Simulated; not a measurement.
**RbSn2Br5 — Br-81 NMR of the central transition**

Cell: a computed structure from the Materials Project (it need not be an observed phase), atoms as given.

Space group I4/mcm (No. 140); a = 8.4724, c = 15.0957 Å.

```csv
site,Wyckoff,site symmetry,x,y,z
Rb,4a,422,0.0000,0.0000,0.2500
Sn,8h,m.2m,0.3185,0.1815,0.0000
Br7,16l,..m,0.1631,0.3369,0.1328
Br14,4c,4/m..,0.0000,0.0000,0.0000
```

One atom of each set is listed; the run and its k-mesh use a cell of 16 atoms with edges of 9.64, 9.64, 9.64 Å.

The numbers come from a DFT calculation (PBE, plane waves and PAW, scalar-relativistic, 420 eV cutoff, Γ-centred 5×5×5 k-points, Fermi–Dirac smearing 0.02 eV).

Br-81 has I = 3/2 and Q = 257.9 mb (Pyykkö 2018); at 35.2 T its Larmor frequency is ν₀ = 406.2 MHz. Only the quadrupole interaction is simulated: positions count from each site's isotropic chemical shift, and shift anisotropy, dipolar and J coupling are left out.

Task: Give C_Q, η, the quadrupolar product P_Q = |C_Q|(1 + η²/3)^½, the second-order isotropic shift and the breadth of the pattern (static powder) for each Br site.

Result: 

```
site     first shell  C_Q (MHz)     η  P_Q (MHz)  δ_QIS (ppm)  breadth (kHz)
 Br7  1 Sn at 2.74 Å        118  0.07        118        -2120           4740
Br14  4 Sn at 3.11 Å       -135  0.00        135        -2775           5870
```

δ_QIS = −(ν_Q²/30ν₀²)[I(I+1) − 3/4](1 + η²/3) × 10⁶ ppm with ν_Q = 3|C_Q|/[2I(2I−1)]; it falls as 1/B₀² in ppm, and the breadth as 1/B₀ in kHz.

An axis of threefold or higher order runs through Br14, so V_zz lies along it and η is zero. At Br7 V_zz points along its bond to Sn (within 3°).

With ν_Q/ν₀ up to 0.17, terms beyond second order are no longer negligible.

Without spin–orbit coupling (the program notes it for Sn) the gradients can shift by some per cent, and by up to a factor of two, as the program warns.

The run took 1.8 min of wall time (1.8 min of CPU time) and 1.2 GiB at its peak, on 1 thread of Arm Neoverse V1 (aarch64; 8 cores open to the job, memory cap 2.5 GiB, no GPU), a shared host with a load of 0.8 a core.
